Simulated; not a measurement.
Na2S: computed DOS

```cif
data_structure
_symmetry_space_group_name_H-M 'P6_3/mmc'
_symmetry_Int_Tables_number 194
_cell_length_a 4.4269
_cell_length_b 4.4269
_cell_length_c 5.8150
_cell_angle_alpha 90.000
_cell_angle_beta 90.000
_cell_angle_gamma 120.000
_cell_volume 98.69
loop_
_atom_site_label
_atom_site_type_symbol
_atom_site_symmetry_multiplicity
_atom_site_Wyckoff_symbol
_atom_site_fract_x
_atom_site_fract_y
_atom_site_fract_z
_atom_site_occupancy
Na1 Na 2 a 0.00000 0.00000 0.00000 1
Na2 Na 2 d 0.33333 0.66667 0.75000 1
S1 S 2 c 0.33333 0.66667 0.25000 1
```

The runs use the primitive cell with vectors (4.427, 0.000, 0.000), (-2.213, 3.834, 0.000), (0.000, 0.000, 5.815) Å, to which the k mesh refers.

The cell comes from COD entry 2106221, which wasn't checked; take it as a given geometry.

The calculation used an electronic-structure code, DFT, PBE, all-electron LAPW, scalar-relativistic.

Numerical set-up: a Γ-centred 7×7×5 k mesh, Fermi–Dirac smearing of 0.03 eV, basis error target 0.5 meV/atom, no spin polarisation.

States per eV and cell, averaged over 0.4 eV, from -3.4 to 5.6 eV, with energies (bin centres) from the valence-band top; empty bins are left out. The partial columns, the largest 5 alone, are projections on Löwdin-orthogonalised atomic shells (those that the program's projection atoms carry: the occupied ones and, for some elements, an empty d or f shell; other empty shells have no column), summed over atoms of an element. Weights on diffuse s and p shells depend on that basis and aren't pure angular character.

| E (eV) | total | S 3p | Na 3s | S 3s | Na 2s | Na 2p |
| --- | --- | --- | --- | --- | --- | --- |
| -3.3 | 2.46 | 1.81 | 0.58 | 0.03 | 0.02 | 0.01 |
| -2.9 | 4.31 | 3.38 | 0.78 | 0.08 | 0.02 | 0.02 |
| -2.5 | 2.98 | 2.44 | 0.41 | 0.07 | 0.01 | 0.01 |
| -2.1 | 3.89 | 3.49 | 0.27 | 0.04 | 0.01 | 0.02 |
| -1.7 | 5.57 | 5.22 | 0.18 | 0.03 | 0.00 | 0.03 |
| -1.3 | 5.04 | 4.83 | 0.07 | 0.01 | 0.00 | 0.02 |
| -0.9 | 4.52 | 4.38 | 0.04 | 0.01 | 0.00 | 0.01 |
| -0.5 | 1.15 | 1.12 | 0.01 | 0.00 | 0.00 | 0.00 |
| -0.1 | 0.07 | 0.07 | 0.00 | 0.00 | 0.00 | 0.00 |
| 2.7 | 0.02 | 0.00 | 0.01 | 0.01 | 0.00 | 0.00 |
| 3.1 | 0.13 | 0.02 | 0.07 | 0.04 | 0.00 | 0.00 |
| 3.5 | 0.32 | 0.05 | 0.17 | 0.08 | 0.01 | 0.00 |
| 3.9 | 1.44 | 0.20 | 0.92 | 0.17 | 0.02 | 0.00 |
| 4.3 | 2.97 | 0.32 | 2.11 | 0.16 | 0.02 | 0.01 |
| 4.7 | 3.65 | 0.32 | 2.58 | 0.13 | 0.03 | 0.01 |
| 5.1 | 1.46 | 0.13 | 0.99 | 0.03 | 0.01 | 0.00 |
| 5.5 | 0.65 | 0.04 | 0.37 | 0.04 | 0.01 | 0.00 |

Which of the resolved shells contributes most in the top eV of the valence band?

S 3p, with 97 % of all states there; Na 3s follows with 1 %.

Cost: the run behind this (6 atoms in its input) needed 18 s of wall time on 2 threads (processor not recorded). The program was a development build.
